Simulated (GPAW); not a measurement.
# Co: relaxation of cell and atoms with PBEsol

The system is Co.

```xyz
6
Lattice="0.0000 3.2174 3.2174 3.2174 0.0000 3.2174 3.2174 3.2174 0.0000" Properties=species:S:1:pos:R:3 pbc="T T T"
Co    0.8043    0.8043    0.8043
Co    0.8043    2.4130    2.4130
Co    2.4130    0.8043    2.4130
Co    2.4130    2.4130    0.8043
Co    3.2174    3.2174    3.2174
Co    4.8261    4.8261    4.8261
```

This isn't the form of Co at room conditions, which is hcp.

```yaml
Program: GPAW 26.7.0
Task: relaxation of cell and atoms
Functional: PBEsol
Potentials_or_basis: PAW data sets generated in the run's folder for this functional
Cutoff: 600 eV
Basis: pw
k_mesh: 5 × 5 × 5
Occupations: fermi-dirac, width 0.05 eV
Spin: collinear spin, ferromagnetic start
Starting_moments: "[2.0, 2.0, 2.0, 2.0, 2.0, 2.0] μB"
Target_pressure: 5 GPa
Maxiter: 150
Optimizer: BFGS
Fmax: 0.02 eV/Å
Max_steps: 60
Target_pressure: 5 GPa
Convergence: density=1e-05 forces=0.0001
```

```yaml
Relaxed_volume: 10.83 Å³/atom
Relaxed_cell: a = 4.513 Å, b = 4.513 Å, c = 4.513 Å, α = 60.00°, β = 60.00°, γ = 60.00°
Space_group_after_relaxing_to_0.05_Å: Fd-3m (No. 227)
Energy_change_on_relaxing_the_enthalpy_is_what_falls: +6.2 meV/atom
Ionic_steps: 3
Pressure_after_relaxing: 4.9 GPa
Band_gap_on_the_k_mesh: none (metal or under the smearing width)
Net_moment: 10.40 μB per cell
Site_moments: Co +1.77, +1.80 μB
```

Step by step:
```csv
step,energy change (eV),largest force (eV/Å),pressure (GPa),volume (Å³)
1,0.0000,0.0000,-0.62,66.61
2,0.0005,0.0000,0.01,66.42
3,0.0371,0.0001,4.85,65.00
```

Final structure:
```
Co
1.0
     0.00000    3.19133    3.19133
     3.19133    0.00000    3.19133
     3.19133    3.19133    0.00000
Co
6
Direct
  0.12500 0.12500 0.12500
  0.62500 0.12500 0.12500
  0.12500 0.62500 0.12500
  0.12500 0.12500 0.62500
  0.50000 0.50000 0.50000
  0.75000 0.75000 0.75000
```

Levels at points of the mesh, in eV from the Fermi level:
Spin up:
| k point | band 29 | band 30 | band 31 | band 32 | band 33 | band 34 | band 35 | band 36 |
| --- | --- | --- | --- | --- | --- | --- | --- | --- |
| (0.00, 0.00, 0.00) | -0.17 | -0.17 | -0.17 | 1.02 | 2.68 | 2.68 | 2.68 | 6.48 |
Spin down:
```tsv
k point	band 17	band 18	band 19	band 20	band 21	band 22	band 23	band 24	band 25	band 26
(0.00, 0.00, 0.00)	-0.89	-0.89	-0.55	-0.55	0.16	0.16	0.16	0.65	0.65	0.65
```

Run time: 3.9 min on 1 thread of Arm Neoverse V2 (shared host), peak memory 0.26 GiB.

Caveat: each step starts from the last one's moments, so a moment once lost doesn't come back; the real-space grid changes only in steps as the cell moves.
